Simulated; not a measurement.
# KNiF3 (Pm-3m): relaxation of cell and atoms with PBEsol

Aim: the relaxation of cell and atoms of KNiF3 with PBEsol.

Everything below comes from runs of the program. Logs are shortened: lines on timing, memory, paths and dates and some standing lists are left out, and cuts for length are marked.

**1. Starting point**

Symmetry: Pm-3m, No. 221, cubic system. The conventional cell has a = 4.000 Å, b = 4.000 Å, c = 4.000 Å, α = 90.00°, β = 90.00°, γ = 90.00°. Ni (site symmetry m-3m) is surrounded by 6 F at 2.00 Å. K (site symmetry m-3m) has 12 F at 2.83 Å as nearest neighbours. Around F (site symmetry 4/mmm) lie 2 Ni at 2.00 Å.

**2. Relaxation of cell and atoms, PBEsol, collinear spin, ferromagnetic start**

input.yaml

```yaml
crystal:
  lattice:
    - [4.0, 0.0, 0.0]
    - [0.0, 4.0, 0.0]
    - [0.0, 0.0, 4.0]
  atoms:
    - { symbol: Ni, position: [0.5, 0.5, 0.5], spin: 1.0 }
    - { symbol: K, position: [0.0, 0.0, 0.0] }
    - { symbol: F, position: [0.5, 0.0, 0.5] }
    - { symbol: F, position: [0.0, 0.5, 0.5] }
    - { symbol: F, position: [0.5, 0.5, 0.0] }
hamiltonian:
  xc: pbesol
  pseudopotentials: { kind: paw }
magnetization:
  spin_polarized: true
kpoints:
  mp_grid: { grid: [7, 7, 7] }
scf:
  occupations: { method: fermi_dirac, width: 0.05 }
output:
  forces: true
  stress: true
  eigenvalues: true
relax:
  f_tol: 0.01
  max_steps: 40
  cell: { stress_tol: 0.05 }
```

Potentials or basis: built-in PAW.

Started as:

```sh
> dft run input.yaml --threads 2 --pin off --max-ram 5632MiB --backend cpu --events-out ev --progress --plain --runs-dir out
```

The log of the run:

```text
Warning: RAYON_NUM_THREADS=2 ignored (pool sized by the plan → 2); use --threads N
Engine: dft, aarch64-unknown-linux-gnu
Pseudopotentials: kind: paw
Pseudopotential: Ni, paw, valence charge 18, recommended cutoff 420 eV (normal), Ni.paw
Pseudopotential: K, paw, valence charge 9, recommended cutoff 420 eV (normal), K.paw
Pseudopotential: F, paw, valence charge 7, recommended cutoff 420 eV (normal), F.paw
Functional definition: PBEsol
  exchange = pbesol_x
  correlation = pbesol_c
Crystal: 5 atoms, lattice volume = 64.000 Å³
Basis set: ecut = 420 eV, 1237 PW (Γ), exchange–correlation on 54×54×54 points (8 copies of the dense FFT grid, shifted against one another)
Bands: 30, of which v1, the nominal top of the filled ones, is band 24 counted from 1 (23 counted from 0)
Symmetry: 48 space group operations
Space group: Pm-3m (ITA 221), of the structure as read, at distance tolerance 4.0e-5 Å
Magnetic group: BNS 221.92 (UNI 1594), of the structure as read, at distance tolerance 4.0e-5 Å
k-points: 20 of 343
Non-local potential: Ni, projectors of the file, l = 0: 3, l = 1: 2, l = 2: 3, l = 3: 1
Non-local potential: K, projectors of the file, l = 0: 3, l = 1: 2, l = 2: 2
Non-local potential: F, projectors of the file, l = 0: 2, l = 1: 2, l = 2: 1
PAW form: soft (Blöchl's): semilocal exchange-correlation on the pseudo side does not see the compensation charge
PAW frozen core: Ni, regenerated for the run's functional, and the local potential with it (the file was generated under x = pbe(κ = 0.804, μ = 0.2195149727645171), c = pbe(β = 0.06672455060314922))
PAW frozen core: K, regenerated for the run's functional, and the local potential with it (the file was generated under x = pbe(κ = 0.804, μ = 0.2195149727645171), c = pbe(β = 0.06672455060314922))
PAW frozen core: F, regenerated for the run's functional, and the local potential with it (the file was generated under x = pbe(κ = 0.804, μ = 0.2195149727645171), c = pbe(β = 0.06672455060314922))
PAW one-centre angular grid: Ni, 590 points (default); XC on 64 Gauss nodes
PAW one-centre angular grid: K, 110 points (default); XC on 64 Gauss nodes
PAW one-centre angular grid: F, 110 points (default); XC on 64 Gauss nodes
Initial density: superposition of atomic densities (chi_scale 0.1, normalization cell, long waves kept (reshape's long-wave potential 0.00 eV rms))
Starting moments: Σ|m| = 1 μB on 1 of 5 sites
Initial wavefunctions: pseudopotential atomic-orbital guess
Functional: x = pbesol(κ = 0.804, μ = 0.12345679012345678), c = pbesol(β = 0.046)
SCF iter   1: F=—  HF=-9732.326663 eV  |F-HF|=—  |Δ(HF+E_count)|=         —  Δρ=2.30e-1 (↑1.63e-1 ↓2.30e-1)  dr2=7.31e1  dr2_m=1.01e0  M=0.304 μB ∫|m|=0.305 μB  β_m=0.30  ethr=3.10e-3  ⟨swp⟩=6.8  Hψ=5343  notcnv=0
Mixer restart at iter 1: flushing history
preconditioner: auto → Resta (q_TF=auto, 2.601 Å⁻¹)  ε∞=5.5  [insulator: Δε(μ)=0.205 eV  Ē_g=13.551 eV  σ=0.050 eV  W_gap=0.60  n_scr=18 (ndim 8)  ℏωp=28.6 eV  f_vac=0.014  D(μ)=2.38/eV (n_scr^D=18)  ε∞_Penn≈5.5]
spin=Collinear: Resta preconditioning applied to the charge; magnetization (m = ρ↑ − ρ↓) channel mixes plain (no charge-response kernel on spin).
SCF iter   2: F=—  HF=-9725.496989 eV  |F-HF|=—  |Δ(HF+E_count)|=    6.83e0  Δρ=4.14e-2 (↑2.81e-2 ↓4.14e-2)  dr2=2.13e0  dr2_m=6.39e-2  M=0.818 μB ∫|m|=0.822 μB  β_m=0.31  ethr=3.10e-3  ⟨swp⟩=3.8  Hψ=3172  notcnv=0  defer=43
SCF iter   3: F=—  HF=-9724.745700 eV  |F-HF|=—  |Δ(HF+E_count)|=   7.51e-1  Δρ=2.86e-2 (↑2.08e-2 ↓2.86e-2)  dr2=1.21e0  dr2_m=3.62e-2  M=0.846 μB ∫|m|=0.852 μB  β_m=0.52  ethr=3.10e-3  ⟨swp⟩=2.2  Hψ=1892  notcnv=0  defer=42
SCF iter   4: F=—  HF=-9724.368287 eV  |F-HF|=—  |Δ(HF+E_count)|=   3.77e-1  Δρ=1.59e-2 (↑6.53e-3 ↓1.59e-2)  dr2=1.19e-1  dr2_m=3.78e-2  M=0.986 μB ∫|m|=0.996 μB  β_m=0.62  ethr=2.53e-3  ⟨swp⟩=3.5  Hψ=2582  notcnv=0  defer=42
SCF iter   5: F=—  HF=-9724.741515 eV  |F-HF|=—  |Δ(HF+E_count)|=         —  Δρ=6.19e-2 (↑5.09e-2 ↓6.19e-2)  dr2=1.52e-1  dr2_m=1.83e0  M=1.961 μB ∫|m|=1.975 μB  β_m=1.00  ethr=2.47e-4  ⟨swp⟩=3.2  Hψ=2085  notcnv=0  defer=43
Mixer restart at iter 5: flushing history
SCF iter   6: F=—  HF=-9724.623326 eV  |F-HF|=—  |Δ(HF+E_count)|=         —  Δρ=1.18e-2 (↑1.18e-2 ↓6.67e-3)  dr2=5.43e-2  dr2_m=2.48e-2  M=1.998 μB ∫|m|=2.029 μB  β_m=0.62  ethr=1.04e-4  ⟨swp⟩=3.1  Hψ=2517  notcnv=0  defer=42
Mixer restart at iter 6: flushing history
SCF iter   7: F=—  HF=-9724.598404 eV  |F-HF|=—  |Δ(HF+E_count)|=   2.49e-2  Δρ=7.84e-3 (↑1.39e-3 ↓7.84e-3)  dr2=3.94e-2  dr2_m=7.32e-3  M=2.000 μB ∫|m|=2.034 μB  β_m=0.59  ethr=1.04e-4  ⟨swp⟩=2.5  Hψ=2705  notcnv=0  defer=46
[... 30 lines left out ...]
spin=Collinear: Resta preconditioning applied to the charge; magnetization (m = ρ↑ − ρ↓) channel mixes plain (no charge-response kernel on spin).
SCF iter   2: F=—  HF=-9724.586418 eV  |F-HF|=—  |Δ(HF+E_count)|=   2.15e-6  Δρ=4.40e-7 (↑3.52e-7 ↓4.40e-7)  dr2=2.34e-10  dr2_m=3.49e-12  M=1.999 μB ∫|m|=2.035 μB  β_m=0.44  ethr=1.02e-12  ⟨swp⟩=3.3  Hψ=3145  notcnv=0
SCF iter   3: F=—  HF=-9724.586418 eV  |F-HF|=—  |Δ(HF+E_count)|=  4.00e-11  Δρ=2.45e-7 (↑1.66e-7 ↓2.45e-7)  dr2=9.04e-11  dr2_m=3.44e-12  M=1.999 μB ∫|m|=2.035 μB  β_m=0.72  ethr=1.00e-12  ⟨swp⟩=1.0  Hψ=1200  notcnv=0
SCF iter   4: F=—  HF=-9724.586418 eV  |F-HF|=—  |Δ(HF+E_count)|=  4.73e-11  Δρ=1.49e-7 (↑1.49e-7 ↓1.14e-7)  dr2=1.54e-11  dr2_m=1.39e-12  M=1.999 μB ∫|m|=2.035 μB  β_m=0.64  ethr=1.00e-12  ⟨swp⟩=1.6  Hψ=1544  notcnv=0
SCF iter   5: F=-9724.586418 eV  HF=-9724.586418 eV  |F-HF|=1.46e-11  |Δ(HF+E_count)|=  3.64e-12  Δρ=1.26e-7 (↑6.12e-8 ↓1.26e-7)  dr2=9.04e-12  dr2_m=1.71e-12  M=1.999 μB ∫|m|=2.035 μB  ethr=1.00e-12  ⟨swp⟩=2.7  Hψ=3725  notcnv=0
SCF 3 converged in 5 iterations: F = -9724.586418 eV  dr2 = 9.04e-12
relax step   3: F+E_penalty+E_count = -9724.58641834 eV  Δ(F+E_penalty+E_count) = -1.928e-10 eV  max|allowed force component| = 1.056e-28 eV/Å  Δτ_max = 0.0000 Å  P = +0.039 GPa  Ω = 64.033 Å³  stress off target by 3.93e-2 GPa  SCF on the basis re-selected at this cell (its energy is not comparable with the rows above)  (5 SCF iters)
basis re-selected at this cell: Δ(F+E_penalty+E_count) = -1.928e-10 eV, ΔP = +0.004 GPa vs the last step (what re-selecting the basis moved, of the pressure what is left beyond the Pulay correction that the steps carried, after the strain that the cell walked since its last selection, with what the two solves' SCF thresholds leave and, on support functions, any second-order correction that the steps lacked; it is no measure of the basis error at this ecutwfc). This SCF's stress stands 3.93e-2 GPa from its target on what of the cell is left free (relax.cell.stress_tol is 5.00e-2 GPa) and its largest allowed force component is 1.06e-28 eV/Å (relax.f_tol is 1.00e-2 eV/Å): within both
SCF converged after 5 iterations
Magnetization: 1.9993 μB (24.9997 up, 23.0003 down)
Absolute magnetization: 2.0340 μB (∫|ρ↑−ρ↓|, with the PAW one-centre terms)
Spin contamination: 0.0017 ħ² per cell (⟨S²⟩ above its minimum at these occupations)
Per-site moments (μB) at R_I (Å): [(1.6735668534256174, 0.8251410363644153), (-0.0009497780631722173, 1.1669256444971474), (0.08543718607075017, 0.8251410363644153), (0.08543718607075032, 0.8251410363644153), (0.08543718607075042, 0.8251410363644153)]
Free energy (F): -9724.586418 eV
Harris-Foulkes:  -9724.586418 eV  (|F-HF|=1.46e-11)
Internal energy: -9724.585943 eV  (E = F + TS)
E sigma→0 (E₀):  -9724.586181 eV
Entropy (-TS):   -0.000475 eV (-0.095 meV/atom)
Fermi energy:    6.730724 eV
--- Per-component energies (eV) ---
  E_band       = -626.874226
  E_kinetic    = 1147.104156
  E_local      = -7152.799769  (includes V_loc(G=0)·N_el)
  E_nonlocal   = 880.714133
  E_hartree    = 2912.929582
  E_xc         = -450.778016
  E_vxc        = -573.224291  (∫ρ·V_xc dr)
  E_paw        = -2941.010644  (= ΣΔE_a)
  E_vpaw       = -754.534202  (= ΣTr[D̂ρ^β])
  E_aug_tail   = 0.006660  (compensation charges beyond the density's cutoff)
  E_ewald      = -4121.184547
  E_core_change = 0.432502  (= ΣΔE_core)
  E_smearing   = -0.000475  (= −TS)
  E_closure    = 0.000000  (closes the sum)
  Σ components = -9724.586418   (vs F -9724.586418, Δ=0.00e0)
--- Forces (eV/Å), atoms counted from 1 ---
  atom   1  Ni    -0.00000000     0.00000000    -0.00000000
  atom   2  K      0.00000000     0.00000000     0.00000000
  atom   3  F     -0.00000000     0.00000000    -0.00000000
  atom   4  F     -0.00000000    -0.00000000     0.00000000
  atom   5  F     -0.00000000     0.00000000    -0.00000000
  max |Σ_I F_I| component: 2.29e-28 eV/Å
--- Stress (GPa, compression-positive) ---
        0.039340      -0.000000      -0.000000
       -0.000000       0.039340      -0.000000
       -0.000000      -0.000000       0.039340
  P = ⅓ Tr σ = 0.0393 GPa (0.393 kbar)
--- Band table (eV; the first three rows and the last of 40) ---
  k-point 0 ↑: bands = ["-97.4915", "-58.0178", "-58.0178", "-58.0178", "-21.6413", "-16.5651", "-15.9330", "-15.9330", "-5.2059", "-5.2059", "-5.2059", "0.8596", "0.8596", "0.8596", "2.9429", "2.9429", "2.9429", "3.1459", "3.1459", "3.1459", "3.9344", "3.9344", "4.4602", "4.4602", "4.4602", "10.0300", "13.8243", "13.8243", "15.8106", "16.3145"]
  k-point 1 ↑: bands = ["-97.4915", "-58.0179", "-58.0178", "-58.0178", "-21.6357", "-16.5409", "-15.9526", "-15.9316", "-5.2038", "-5.1953", "-5.1953", "0.6320", "0.8770", "0.8770", "2.7955", "2.8072", "2.8072", "2.8972", "3.0801", "3.0801", "3.9347", "4.3589", "4.4624", "4.6333", "4.6333", "10.4116", "13.9997", "14.0254", "15.9283", "16.3305"]
  k-point 2 ↑: bands = ["-97.4915", "-58.0181", "-58.0178", "-58.0178", "-21.6232", "-16.4813", "-16.0013", "-15.9282", "-5.1988", "-5.1713", "-5.1713", "0.1775", "0.9234", "0.9234", "2.3848", "2.5052", "2.5052", "2.7987", "3.0106", "3.0106", "3.9354", "4.4675", "4.8901", "4.9378", "4.9378", "11.4101", "14.3057", "14.4113", "16.3488", "16.3606"]
  k-point 19 ↓: bands = ["-95.3266", "-55.9041", "-55.9041", "-55.9041", "-21.5802", "-15.9267", "-15.8886", "-15.8886", "-5.3810", "-5.3810", "-5.3595", "-0.6828", "1.1991", "1.1991", "1.5795", "1.6409", "1.6409", "3.5820", "3.5820", "3.6164", "6.3935", "6.3993", "6.3993", "8.8284", "8.8284", "13.9459", "14.1375", "14.1375", "17.3295", "17.4167"]
--- Relaxed structure (2 steps of the walk, 2 accepted, 1 SCFs on fresh bases) ---
  F+E_penalty+E_count = -9724.58641834 eV   max|allowed force component| = 1.056e-28 eV/Å   (the final SCF, on the basis selected at the relaxed cell)
  cell:  # Å, volume = 64.0328 Å³
    - [4.000683812675954, -3.209883240645393e-35, 1.6049416203226965e-35]
    - [-3.209883240645393e-35, 4.000683812675954, 0.0]
    - [1.6049416203226965e-35, 0.0, 4.000683812675954]
  atoms:
    - { symbol: Ni, position: [0.5000000000000001, 0.5000000000000001, 0.5000000000000001] }
    - { symbol: K, position: [-1.3224311446750734e-38, 1.900382533829365e-38, 3.918314502740958e-40] }
    - { symbol: F, position: [0.5000000000000001, -5.485640303837698e-39, 0.5000000000000001] }
    - { symbol: F, position: [9.305996944009665e-39, 0.5000000000000001, 0.5000000000000001] }
    - { symbol: F, position: [0.5000000000000001, 0.5000000000000001, 2.3509887016447755e-39] }
```

It took 10 s on 2 threads of Arm Neoverse V1, shared host; peak memory 0.38 GiB.

What came out:

- Free energy: -9724.5864 eV
- Relaxed volume: 12.81 Å³/atom
- Relaxed cell: a = 4.001 Å, b = 4.001 Å, c = 4.001 Å, α = 90.00°, β = 90.00°, γ = 90.00°
- Space group after relaxing (to 0.05 Å): Pm-3m (No. 221)
- Energy gained by relaxing: 0.0 meV/atom
- Ionic steps: 3
- Pressure after relaxing: 0.0 GPa
- Band gap on the k mesh: 0.55 eV, indirect (least direct gap 0.84 eV)
- Net moment: 2.00 μB per cell
- Absolute moment: 2.03 μB per cell
- Site moments: Ni +1.67; K -0.00; F +0.09 μB

The path:
```
step  energy change (eV)  largest force (eV/Å)  volume (Å³)
   1              0.0000                0.0000        64.00
   2              0.0001                0.0000        64.03
   3              0.0001                0.0000        64.03
```

Final structure:
```
CELL_PARAMETERS angstrom
4.00068 0.00000 0.00000
0.00000 4.00068 0.00000
0.00000 0.00000 4.00068
ATOMIC_POSITIONS crystal
Ni 0.50000 0.50000 0.50000
K 0.00000 0.00000 0.00000
F 0.50000 0.00000 0.50000
F 0.00000 0.50000 0.50000
F 0.50000 0.50000 0.00000
```

Caveat: odd divisions of the mesh miss points on the zone boundary, where band edges often lie, so the gap on the mesh can be too wide; the plane-wave basis is chosen anew once the cell has moved, so the energies of steps on either side of that aren't comparable; the pressure holds a Pulay correction of +0.6 GPa for the finite cutoff; a cell with one magnetic atom can't hold antiferromagnetic order, which such compounds often take; the PAW data sets come from PBE, with cores solved anew for the run's functional, which leaves a small shift of forces and pressure.

**3. The reference run**

An earlier run on the cell as given: functional PBEsol; potentials or basis built-in PAW; cutoff 420 eV (not typed: the program's choice for these potentials); k mesh 7 × 7 × 7; occupations fermi-dirac, width 0.05 eV; collinear spin, ferromagnetic start; starting moments [1.0, 0.0, 0.0, 0.0, 0.0] μB.

- Pressure: 0.1 GPa
- Band gap on the k mesh: 0.55 eV, indirect (least direct gap 0.84 eV)
- Net moment: 2.00 μB per cell
- Absolute moment: 2.03 μB per cell
- Site moments: Ni +1.67; K -0.00; F +0.09 μB
